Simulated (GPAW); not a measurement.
# CrN (F-43m) in GPAW: single point with r2SCAN

Aim: the single point of CrN with r2SCAN.

Everything below comes from runs of GPAW 26.7.0. Logs are shortened: lines on timing, memory, paths and dates and some standing lists are left out, and cuts for length are marked. The log counts tension as positive stress, the text compression.

## 1. The crystal as given

It takes space group F-43m (No. 216, cubic). Conventional cell: a = 4.400 Å, b = 4.400 Å, c = 4.400 Å, α = 90.00°, β = 90.00°, γ = 90.00°. Cr (site symmetry -43m) has 4 N at 1.91 Å as nearest neighbours. N (site symmetry -43m) has 4 Cr at 1.91 Å as nearest neighbours.

The cell comes from a database or a generator and needn't be the stable form of this composition.

## 2. Single point, r2SCAN, collinear spin, ferromagnetic start

run.py reads:

```python
from ase.dft.bandgap import bandgap
from ase.io import write
from ase.spacegroup import crystal
from ase.units import GPa
from gpaw import GPAW, PW

# Cr 4c
# N 4a
atoms = crystal(['Cr', 'N'],
                basis=[[0.25, 0.25, 0.25],
                       [0.0, 0.0, 0.0]],
                spacegroup=216, setting=1,  # F-43m
                cellpar=[4.39971644, 4.39971644, 4.39971644, 90.0, 90.0, 90.0],
                primitive_cell=True)
atoms.set_initial_magnetic_moments([4.0, 0.0])

calc = GPAW(mode=PW(600),
            xc='MGGA_X_R2SCAN+MGGA_C_R2SCAN',
            kpts={'size': (8, 8, 8), 'gamma': True},
            occupations={'name': 'fermi-dirac', 'width': 0.05},
            nbands=15,
            maxiter=120,
            txt='gpaw.txt')
atoms.calc = calc
energy = atoms.get_potential_energy()
forces = atoms.get_forces()
stress = atoms.get_stress()
calc.write('gs.gpw')
write('result.traj', atoms)
print(f'Energy: {energy:.6f} eV')
print('Forces (eV/A):')
print(forces.round(4))
print('Stress (GPa):', (stress / GPa).round(3))
print('Moments:', calc.get_magnetic_moments().round(3))
print('Fermi level:', round(calc.get_fermi_level(), 4), 'eV')
print(f'Gap: {bandgap(calc)[0]:.4f} eV, direct: {bandgap(calc, direct=True)[0]:.4f} eV')
```

Potentials or basis: GPAW PAW data sets (gpaw-data 1.2.1), pw.

Run with:

```
$ OMP_NUM_THREADS=1 python run.py
```

gpaw.txt:

```text
__  _  _
 | _ |_)|_||  |
 |__||  | ||/\| - 26.7.0

Input parameters:
  mode=PW(ecut=600.0),
  kpts=MonkhorstPack(size=(8, 8, 8), gamma=True),
  maxiter=120,
  nbands=15,
  occupations=Occupations(name='fermi-dirac', width=0.05),
  xc=XC(name='MGGA_X_R2SCAN+MGGA_C_R2SCAN')

Diagonalizing LCAO Hamiltonian
Converting LCAO to pw mode

           Cr
       N

Atoms  # Å, Bohr magnetons
|   | symbol |        x |        y |        z |    initial magnetic moments |
|---|--------|----------|----------|----------|-----------------------------|
| 0 |     Cr | 1.099929 | 1.099929 | 1.099929 | ( 0.0000,  0.0000,  4.0000) |
| 1 |      N | 0.000000 | 0.000000 | 0.000000 | ( 0.0000,  0.0000,  0.0000) |

Unit cell  # Å
| periodic |        x |        y |        z |  lengths |    angles |
|----------|----------|----------|----------|----------|-----------|
|      yes | 0.000000 | 2.199858 | 2.199858 | 3.111069 | 60.000000 |
|      yes | 2.199858 | 0.000000 | 2.199858 | 3.111069 | 60.000000 |
|      yes | 2.199858 | 2.199858 | 0.000000 | 3.111069 | 60.000000 |

Number of symmetries: 24
Symmetry operations  # r_c * U_cc + t_c -> r_c
|    | kind |            matrix            |
|----|------|------------------------------|
|  0 |  E   |  1, 0, 0,  0, 1, 0,  0, 0, 1 |
|  1 |  σ   |  1, 0, 0,  0, 0, 1,  0, 1, 0 |
|  2 |  σ   |  1, 0,-1,  0, 1,-1,  0, 0,-1 |
|  3 |  C3  |  1, 0,-1,  0, 0,-1,  0, 1,-1 |
|  4 |  C3  |  1,-1, 0,  0,-1, 1,  0,-1, 0 |
|  5 |  σ   |  1,-1, 0,  0,-1, 0,  0,-1, 1 |
|  6 |  σ   |  0, 1, 0,  1, 0, 0,  0, 0, 1 |
|  7 |  C3  |  0, 1, 0,  0, 0, 1,  1, 0, 0 |
|  8 |  C2  |  0, 1,-1,  1, 0,-1,  0, 0,-1 |
|  9 |  S4  |  0, 1,-1,  0, 0,-1,  1, 0,-1 |
| 10 |  C3  |  0, 0, 1,  1, 0, 0,  0, 1, 0 |
| 11 |  σ   |  0, 0, 1,  0, 1, 0,  1, 0, 0 |
| 12 |  S4  |  0, 0,-1,  1, 0,-1,  0, 1,-1 |
| 13 |  C3  |  0, 0,-1,  0, 1,-1,  1, 0,-1 |
| 14 |  S4  |  0,-1, 1,  1,-1, 0,  0,-1, 0 |
| 15 |  C2  |  0,-1, 1,  0,-1, 0,  1,-1, 0 |
| 16 |  C3  |  0,-1, 0,  1,-1, 0,  0,-1, 1 |
| 17 |  S4  |  0,-1, 0,  0,-1, 1,  1,-1, 0 |
| 18 |  S4  | -1, 1, 0, -1, 0, 1, -1, 0, 0 |
| 19 |  C3  | -1, 1, 0, -1, 0, 0, -1, 0, 1 |
| 20 |  C3  | -1, 0, 1, -1, 1, 0, -1, 0, 0 |
| 21 |  S4  | -1, 0, 1, -1, 0, 0, -1, 1, 0 |
| 22 |  σ   | -1, 0, 0, -1, 1, 0, -1, 0, 1 |
| 23 |  C2  | -1, 0, 0, -1, 0, 1, -1, 1, 0 |

BZ-sampling:
  Number of BZ points: 512
  Number of IBZ points: 29

  Monkhorst-Pack size: [8, 8, 8]
  Monkhorst-Pack shift: [0.0625, 0.0625, 0.0625]

K-points  # in reciprocal-cell coordinates
|     |                                coordinates |     weight |
|-----|--------------------------------------------|------------|
|   0 | (  0.00000000,   0.00000000,   0.00000000) | 0.00195312 |
|   1 | (  0.12500000,   0.12500000,   0.00000000) | 0.01171875 |
|   2 | (  0.12500000,   0.12500000,   0.12500000) | 0.01562500 |
|   3 | (  0.25000000,   0.12500000,   0.12500000) | 0.02343750 |
|   4 | (  0.25000000,   0.25000000,   0.00000000) | 0.01171875 |
|   5 | (  0.25000000,   0.25000000,   0.12500000) | 0.04687500 |
|   6 | (  0.25000000,   0.25000000,   0.25000000) | 0.01562500 |
|   7 | (  0.37500000,   0.25000000,  -0.37500000) | 0.04687500 |
|   8 | (  0.37500000,   0.25000000,   0.12500000) | 0.04687500 |
|   9 | (  0.37500000,   0.25000000,   0.25000000) | 0.04687500 |
| ... |                                            |            |
|  28 | (  0.50000000,   0.50000000,   0.50000000) | 0.00781250 |

Plane wave coefficients: 725
Cutoff: 600.0 eV

Spin-components: 2 (collinear spins)
Bands:           15
Projectors:      11
Spin-degeneracy: 1
Datatype:        complex128

Parallelization:
  kpt:    1
  domain: 1
  band:   1

Density:
  Valence electrons: 11.0
  Components: 2
  Grid points: [18 18 18]
  Charge: 0.0  # |e|

Potential:
  Grid points: [18 18 18]

species:
  Cr:
    name:    Chromium
    Z:       24.0
    valence: 6
    core:    18
    charge:  0.0  # [|e|]
    compensation charges:
      type: gauss
      rc: 0.35  # [Å]
      lmax: 2
    cutoffs:
      filter: 2.14  # [Å]
      core: 3.04  # [Å]
    projectors
    | kind |    occ | energy [eV] | rcut [Å] |
    |------|--------|-------------|----------|
    |   4s |  1.000 |      -4.007 |    1.164 |
    |   4p |  0.000 |      -0.989 |    1.217 |
    |   3d |  5.000 |      -2.913 |    1.111 |
    |    s |        |      23.205 |    1.164 |
    |    p |        |      26.223 |    1.217 |
    |    d |        |      24.299 |    1.111 |

    Using partial waves for Cr as LCAO basis

  N:
    name:    Nitrogen
    Z:       7.0
    valence: 5
    core:    2
    charge:  0.0  # [|e|]
    compensation charges:
      type: gauss
      rc: 0.18  # [Å]
      lmax: 2
    cutoffs:
      filter: 1.11  # [Å]
      core: 0.96  # [Å]
    projectors
    | kind |    occ | energy [eV] | rcut [Å] |
    |------|--------|-------------|----------|
    |   2s |  2.000 |     -18.583 |    0.603 |
    |   2p |  3.000 |      -7.089 |    0.529 |
    |    s |        |       8.629 |    0.603 |
    |    p |        |      20.123 |    0.529 |
    |    d |        |       0.000 |    0.577 |

    Using partial waves for N as LCAO basis

Reference energy: -30064.098954  # eV

eigensolver:
  PPCG
  Converge bands: occupied
  niter=2

density mixing:
  MSR1-Mixer
  Pratt-step length: 0.05
  Maximum mixing coefficient: 0.75
  Old densities: 10
  SVD Regularization: 0.005
  Good broyden scale: 1.0
  Trust region scale: 1.0
  Backstep threshold: 4.0
  History deletion threshold: 6.0
  Fourier metric: weight=20.0, sigma=0.015

occupation numbers:
  Fermi-Dirac:
    width: 0.0500  # eV

poisson solver:
  ecut: 4800.0  # eV

xc functional:
  name: MGGA_X_R2SCAN+MGGA_C_R2SCAN with 2 nearest neighbor stencil

convergence criteria:
- Maximum [total energy] change in last 3 cyles: 0.0005 eV / valence electron
- Maximum integral of absolute [dens]ity change: 0.0001 electrons / valence electron
- Maximum integral of absolute [eigenst]ate change: 4e-08 eV^2 / valence electron
maximum number of iterations: 120

SCF iterations
|iter     | |      energy | eigst |  dens |  magmom |
|---------|-|-------------|-------|-------|---------|
|iter:   1| |  -26.903724 | +0.16 |       |  +3.9881|
|iter:   2| |  -24.599025 | -0.98 | -0.55 |  +3.9366|
|iter:   3| |  -24.232566 | -0.88 | -0.61 |  +3.5867|
|iter:   4| |  -24.411203 | -1.79 | -0.87 |  +3.2746|
|iter:   5| |  -24.622084 | -2.18 | -1.02 |  +2.6854|
|iter:   6| |  -24.674154 | -2.72 | -1.39 |  +2.3634|
|iter:   7| |  -24.683359 | -3.32 | -1.76 |  +2.2701|
|iter:   8| |  -24.687146 | -3.52 | -1.97 |  +2.1983|
|iter:   9| |  -24.687338c| -3.80 | -2.40 |  +2.1256|
|iter:  10| |  -24.687692c| -4.94 | -2.80 |  +2.1209|
|iter:  11| |  -24.687835c| -4.91 | -2.87 |  +2.1432|
|iter:  12| |  -24.687843c| -6.42 | -3.42 |  +2.1467|
|iter:  13| |  -24.687842c| -7.20 | -3.78 |  +2.1488|
|iter:  14| |  -24.687842c| -7.69c| -4.13c|  +2.1501|

Converged in 14 steps
Energy contributions relative to reference atoms: (reference = -30064.098954)

Energy contributions:
  Kinetic:          -4.989681
  Coulomb:          -0.923259
  Zero:              0.202879
  External:          0.000000
  Xc:              -18.973250
  Entropy:          -0.009062
  Spinorbit:         0.000000
  ----------------------------
  Free energy:     -24.692373
  Extrapolated:    -24.687842

dipole moment: (-14.591285, -14.591285, -14.591285)  # |e|*Ang

Total magnetic moment: (0.000000, 0.000000, 2.150095)

Local magnetic moments
|        x |        y |         z |
|----------|----------|-----------|
| 0.000000 | 0.000000 |  2.139771 |  # Cr   0
| 0.000000 | 0.000000 | -0.073340 |  # N    1

Fermi level: 8.959
Eigenvalues  # (at kpt = [0.000, 0.000, 0.000])
| band index |      eig [eV] | occ [0-1] |      eig [eV] | occ [0-1] |
|------------|---------------|-----------|---------------|-----------|
|          0 |        -8.536 |     1.000 |        -8.665 |     1.000 |
|          1 |         3.017 |     1.000 |         3.572 |     1.000 |
|          2 |         3.017 |     1.000 |         3.573 |     1.000 |
|          3 |         3.017 |     1.000 |         3.573 |     1.000 |
|          4 |         6.765 |     1.000 |        10.654 |     0.000 |
|          5 |         6.765 |     1.000 |        10.654 |     0.000 |
|          6 |        11.777 |     0.000 |        12.120 |     0.000 |
|          7 |        13.196 |     0.000 |        14.364 |     0.000 |
|          8 |        13.196 |     0.000 |        14.364 |     0.000 |
|          9 |        13.196 |     0.000 |        14.364 |     0.000 |
|         10 |        17.048 |     0.000 |        18.979 |     0.000 |
|         11 |        17.048 |     0.000 |        18.979 |     0.000 |
|         12 |        17.048 |     0.000 |        18.979 |     0.000 |
|        ... |               |           |               |           |
|         14 |        24.791 |     0.000 |        25.906 |     0.000 |

No gap
No difference between direct/indirect transitions

Forces  # eV/Ang
|        x |       y |        z |
|----------|---------|----------|
| -0.00000 | 0.00000 |  0.00000 |  # Cr   0
|  0.00000 | 0.00000 | -0.00000 |  # N    1

Stress tensor  # eV/Ang^3
|         x |         y |        z |
|-----------|-----------|----------|
|  0.031624 | -0.000000 | 0.000000 |
| -0.000000 |  0.031624 | 0.000000 |
|  0.000000 |  0.000000 | 0.031624 |

# Writing to gs.gpw (mode='')
```

Run time: 71 s. Hardware: 1 thread of Arm Neoverse V1, shared host; peak memory 0.23 GiB.

What came out:

```yaml
Free_energy: -24.6924 eV
Pressure: -5.1 GPa
Band_gap_on_the_k_mesh: none (metal or under the smearing width)
Net_moment: 2.15 μB per cell
Site_moments: Cr +2.14; N -0.07 μB
```

Caveat: the cutoff is short for stress and forces, so pressures can be off by a GPa or more; the PAW data sets were made with another functional, which shifts forces and pressure a little; a cell with one magnetic atom can't hold antiferromagnetic order, which such compounds often take. With open d or f shells a metallic result of r2SCAN can be an artefact of self-interaction; +U or a hybrid may open a gap.
